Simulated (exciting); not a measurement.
# TiSi (Amm2) in exciting: single point with LDA

Aim: the single point of TiSi with LDA.

Everything below comes from runs of exciting sodium. Logs are shortened: lines on timing, memory, paths and dates and some standing lists are left out, and cuts for length are marked.

## Step 1: The structure

It takes space group Amm2 (No. 38, orthorhombic). Conventional cell: a = 3.799 Å, b = 3.613 Å, c = 4.279 Å, α = 90.00°, β = 90.00°, γ = 90.00°. Around Ti (site symmetry mm2) lie 8 Si at 2.62 to 2.90 Å and 4 Ti at 2.80 Å. Around Si (site symmetry mm2) lie 8 Ti at 2.62 to 2.90 Å and 4 Si at 2.80 Å.

The cell comes from a database or a generator and needn't be the stable form of this composition.

## Step 2: Single point, LDA

The input, input.xml:

```xml
<input>
  <title>TiSi</title>
  <structure speciespath="./" tshift="false">
    <crystal scale="1">
      <basevect>7.178973171421 0.000000000000 0.000000000000</basevect>
      <basevect>0.000000000000 3.414162520183 4.043033138840</basevect>
      <basevect>0.000000000000 -3.414162520183 4.043033138840</basevect>
    </crystal>
    <species speciesfile="Ti.xml" rmt="2">
      <atom coord="0.000000000000 0.044836000000 0.044836000000"/>
    </species>
    <species speciesfile="Si.xml" rmt="2">
      <atom coord="0.500000000000 0.556664000000 0.556664000000"/>
    </species>
  </structure>
  <groundstate do="fromscratch" ngridk="5 6 6" rgkmax="8" gmaxvr="14" lmaxapw="10" lmaxmat="10" lmaxvr="8" xctype="LDA_PW" stype="Gaussian" swidth="0.00183747" nempty="14" ValenceRelativity="iora*" epsengy="1e-05" epspot="1e-05" maxscl="60" tforce="true" outputlevel="high"/>
</input>
```

Potentials or basis: all-electron LAPW+lo, shipped species files, valence relativity iora*.

Run with:

```console
$ OMP_NUM_THREADS=1 exciting_smp
```

INFO.OUT:

```text
================================================================================
EXCITING SODIUM started
[... 10 lines left out ...]

 Lattice vectors (cartesian) :
      7.1789731714      0.0000000000      0.0000000000
      0.0000000000      3.4141625202      4.0430331388
      0.0000000000     -3.4141625202      4.0430331388

 Reciprocal lattice vectors (cartesian) :
      0.8752206140      0.0000000000     -0.0000000000
     -0.0000000000      0.9201649409      0.7770385613
      0.0000000000     -0.9201649409      0.7770385613

 Unit cell volume                           :     198.1909491377
 Brillouin zone volume                      :       1.2515718529

 Species :    1 (Ti)
     parameters loaded from                 :    Ti.xml
     name                                   :    titanium
     nuclear charge                         :     -22.00000000
     electronic charge                      :      22.00000000
     atomic mass                            :   87256.20311000
     muffin-tin radius                      :       2.00000000
     # of radial points in muffin-tin       :     350

     atomic positions (lattice) :
       1 :   0.00000000  0.04483600  0.04483600

 Species :    2 (Si)
     parameters loaded from                 :    Si.xml
     name                                   :    silicon
     nuclear charge                         :     -14.00000000
     electronic charge                      :      14.00000000
     atomic mass                            :   51196.73454000
     muffin-tin radius                      :       2.00000000
     # of radial points in muffin-tin       :     300

     atomic positions (lattice) :
       1 :   0.50000000  0.55666400  0.55666400

 Total number of atoms per unit cell        :       2

 Spin treatment                             :    spin-unpolarised

 Number of Bravais lattice symmetries       :       8
 Number of crystal symmetries               :       4

 k-point grid                               :       5    6    6
 Total number of k-points                   :      63
 k-point set is reduced with crystal symmetries

 R^MT_min * |G+k|_max (rgkmax)              :       8.00000000
 Species with R^MT_min                      :       1 (Ti)
 Maximum |G+k| for APW functions            :       4.00000000
 Maximum |G| for potential and density      :      14.00000000
 Polynomial order for pseudochg. density    :       9

 G-vector grid sizes                        :      32    24    24
 Total number of G-vectors                  :    9199

 Maximum angular momentum used for
     APW functions                          :      10
     computing H and O matrix elements      :      10
     potential and density                  :       8
     inner part of muffin-tin               :       2

 Total nuclear charge                       :     -36.00000000
 Total electronic charge                    :      36.00000000
 Total core charge                          :      20.00000000
 Total valence charge                       :      16.00000000

 Effective Wigner radius, r_s               :       1.09537856

 Number of empty states                     :      14
 Total number of valence states             :      23

 Maximum Hamiltonian size                   :     244
 Maximum number of plane-waves              :     227
 Total number of local-orbitals             :      17

 Exchange-correlation type                  :       3
     Perdew-Wang, Phys. Rev. B 45, 13244 (1992)

 Smearing scheme                            :    Gaussian
 Smearing width                             :       0.00183747

 Using multisecant Broyden potential mixing
[... 6 lines left out ...]
* Groundstate module started                                                   *
********************************************************************************
 Output level for this task is set to high

++++++++++++++++++++++++++++++++++++++++++++++++++++++++++++++++++++++++++++++++
[... 5 lines left out ...]
+ SCF iteration number :    1                                                  +
++++++++++++++++++++++++++++++++++++++++++++++++++++++++++++++++++++++++++++++++
 Total energy                               :     -1138.83080100
 _______________________________________________________________
 Fermi energy                               :         0.37230006
 Kinetic energy                             :      1150.21225563
 Coulomb energy                             :     -2228.87243352
 Exchange energy                            :       -57.29026546
 Correlation energy                         :        -2.88035765
 Sum of eigenvalues                         :      -649.88173400
 Effective potential energy                 :     -1800.09398963
 Coulomb potential energy                   :     -1720.52404640
 xc potential energy                        :       -79.56994323
 Hartree energy                             :       332.14696190
 Electron-nuclear energy                    :     -2384.81797021
 Nuclear-nuclear energy                     :      -176.20142521
 Madelung energy                            :     -1368.61041032
 Core-electron kinetic energy               :         0.00000000

 DOS at Fermi energy (states/Ha/cell)       :        36.88792977

 Electron charges :
     core                                   :        20.00000000
     core leakage                           :         0.00391964
     valence                                :        16.00000000
     interstitial                           :         4.73437309
     charge in muffin-tin spheres :
                  atom     1    Ti          :        19.54483447
                  atom     2    Si          :        11.72079244
     total charge in muffin-tins            :        31.26562691
     total charge                           :        36.00000000

++++++++++++++++++++++++++++++++++++++++++++++++++++++++++++++++++++++++++++++++
+ SCF iteration number :    2                                                  +
++++++++++++++++++++++++++++++++++++++++++++++++++++++++++++++++++++++++++++++++
 Total energy                               :     -1140.04503704
 _______________________________________________________________
 Fermi energy                               :         0.36766331
 Kinetic energy                             :      1149.62712974
 Coulomb energy                             :     -2229.45200352
 Exchange energy                            :       -57.33827737
 Correlation energy                         :        -2.88188589
 Sum of eigenvalues                         :      -650.42358279
 Effective potential energy                 :     -1800.05071252
 Coulomb potential energy                   :     -1720.41515421
 xc potential energy                        :       -79.63555831
 Hartree energy                             :       332.83542410
 Electron-nuclear energy                    :     -2386.08600240
 Nuclear-nuclear energy                     :      -176.20142521
 Madelung energy                            :     -1369.24442642
 Core-electron kinetic energy               :         0.00000000
[... 361 lines left out ...]
++++++++++++++++++++++++++++++++++++++++++++++++++++++++++++++++++++++++++++++++
+ SCF iteration number :   12                                                  +
++++++++++++++++++++++++++++++++++++++++++++++++++++++++++++++++++++++++++++++++
 Total energy                               :     -1141.09105016
 _______________________________________________________________
 Fermi energy                               :         0.36350068
 Kinetic energy                             :      1149.07837890
 Coulomb energy                             :     -2229.91024825
 Exchange energy                            :       -57.37610283
 Correlation energy                         :        -2.88307798
 Sum of eigenvalues                         :      -651.00645212
 Effective potential energy                 :     -1800.08483102
 Coulomb potential energy                   :     -1720.39759128
 xc potential energy                        :       -79.68723973
 Hartree energy                             :       333.31123175
 Electron-nuclear energy                    :     -2387.02005478
 Nuclear-nuclear energy                     :      -176.20142521
 Madelung energy                            :     -1369.71145260
 Core-electron kinetic energy               :         0.00000000

 DOS at Fermi energy (states/Ha/cell)       :        24.85064747

 Electron charges :
     core                                   :        20.00000000
     core leakage                           :         0.00378315
     valence                                :        16.00000000
     interstitial                           :         4.64338860
     charge in muffin-tin spheres :
                  atom     1    Ti          :        19.60502175
                  atom     2    Si          :        11.75158965
     total charge in muffin-tins            :        31.35661140
     total charge                           :        36.00000000

 RMS change in effective potential (target) :  0.162761E-07  ( 0.100000E-04)
 Absolute change in total energy   (target) :  0.129019E-05  ( 0.100000E-04)
 Charge distance                   (target) :  0.847759E-08  ( 0.100000E-04)
 Abs. change in max-nonIBS-force   (target) :  0.873176E-06  ( 0.500000E-04)

++++++++++++++++++++++++++++++++++++++++++++++++++++++++++++++++++++++++++++++++
| Convergency criteria checked for the last 2 iterations                       +
| Convergence targets achieved. Performing final SCF iteration                 +
++++++++++++++++++++++++++++++++++++++++++++++++++++++++++++++++++++++++++++++++
 Total energy                               :     -1141.09104927
 _______________________________________________________________
 Fermi energy                               :         0.36350068
 Kinetic energy                             :      1149.07837909
 Coulomb energy                             :     -2229.91024760
 Exchange energy                            :       -57.37610279
 Correlation energy                         :        -2.88307798
 Sum of eigenvalues                         :      -651.00645194
 Effective potential energy                 :     -1800.08483103
 Coulomb potential energy                   :     -1720.39759136
 xc potential energy                        :       -79.68723967
 Hartree energy                             :       333.31123102
 Electron-nuclear energy                    :     -2387.02005341
 Nuclear-nuclear energy                     :      -176.20142521
 Madelung energy                            :     -1369.71145192
 Core-electron kinetic energy               :         0.00000000

 DOS at Fermi energy (states/Ha/cell)       :        24.85065106

 Electron charges :
     core                                   :        20.00000000
     core leakage                           :         0.00378315
     valence                                :        16.00000000
     interstitial                           :         4.64338862
     charge in muffin-tin spheres :
                  atom     1    Ti          :        19.60502172
                  atom     2    Si          :        11.75158966
     total charge in muffin-tins            :        31.35661138
     total charge                           :        36.00000000

++++++++++++++++++++++++++++++++++++++++++++++++++++++++++++++++++++++++++++++++
+ Self-consistent loop stopped                                                 +
++++++++++++++++++++++++++++++++++++++++++++++++++++++++++++++++++++++++++++++++
 STATE.OUT is written

--------------------------------------------------------------------------------
- Writing atomic positions and forces                                          -
--------------------------------------------------------------------------------

 Atomic positions (lattice) :
 atom     1  Ti  :     0.00000000    0.04483600    0.04483600
 atom     2  Si  :     0.50000000    0.55666400    0.55666400

 Total atomic forces including IBS (cartesian) :
 atom     1  Ti  :     0.00000000   -0.00000000    0.00064837
 atom     2  Si  :     0.00000000    0.00000000   -0.00064837

 Atomic force components including IBS (cartesian) :
 atom     1  Ti  :     0.00000000    0.00000000   -0.00294460   HF force
                 :     0.00000000   -0.00000000    0.00360587   core correction
                 :     0.00000000    0.00000000   -0.00001290   IBS correction
 atom     2  Si  :     0.00000000   -0.00000000    0.00294460   HF force
                 :     0.00000000    0.00000000   -0.00360587   core correction
                 :     0.00000000    0.00000000    0.00001290   IBS correction

********************************************************************************
* Groundstate module stopped                                                   *
********************************************************************************

================================================================================
| EXCITING SODIUM stopped                                                      =
================================================================================
```

It took 50 s on 1 thread of Intel Xeon Platinum 8375C at 2.90GHz (Ice Lake), shared host; peak memory 0.13 GiB.

Results:

| Property | Result |
| --- | --- |
| Free energy | -31050.6704 eV |
| Largest force | 0.033 eV/Å |
| Band gap on the k mesh | none (metal or under the smearing width) |
| All electrons inside the program's atomic spheres | Ti 19.61; Si 11.75 (radii Ti 2.0, Si 2.0 bohr) |

Forces in eV/Å, atoms in the order of the input:
```
Ti   0.000  0.000  0.033
Si   0.000  0.000 -0.033
```

Caveat: the k mesh is coarse (spacing up to 0.38 Å⁻¹), so the values aren't converged; rgkmax is low for these elements, so energy differences scatter by about 1 meV per atom; the log's total energy holds no entropy term; the free energy is that total less TS from the occupations.
